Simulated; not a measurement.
Here is a calculation.

File input.yaml:

```yaml
crystal:
  lattice:
    - [0.0, 3.169, 3.169]
    - [3.169, 0.0, 3.169]
    - [3.169, 3.169, 0.0]
  atoms:
    - { symbol: Ir, position: [0.0, 0.0, 0.0] }
    - { symbol: Sn, position: [0.75, 0.75, 0.75] }
    - { symbol: Sn, position: [0.25, 0.25, 0.25] }
hamiltonian:
  xc: pbe
  pseudopotentials: { kind: paw }
kpoints:
  mp_grid: { grid: [7, 7, 7] }
scf:
  occupations: { method: fermi_dirac, width: 0.05 }
output:
  forces: true
  stress: true
  eigenvalues: true
```

Potentials or basis: built-in PAW.

The run is started by

```bash
$ dft run input.yaml --threads 2 --pin off --max-ram 5120MiB --backend cpu --events-out ev --progress --plain --runs-dir out
```

Question: Predict the pressure.

Answer: 5.3 GPa.

Question: Predict the band gap on the k mesh.

Answer: None (metal or under the smearing width).

Spin-orbit coupling is left out, which matters for the levels of Ir.

Timing: the PBE single point behind this (3 atoms in its input) took 1.1 s (wall time) on 2 threads of Arm Neoverse V1, with a peak memory of 0.34 GiB. The host was shared, and the program was a development build.
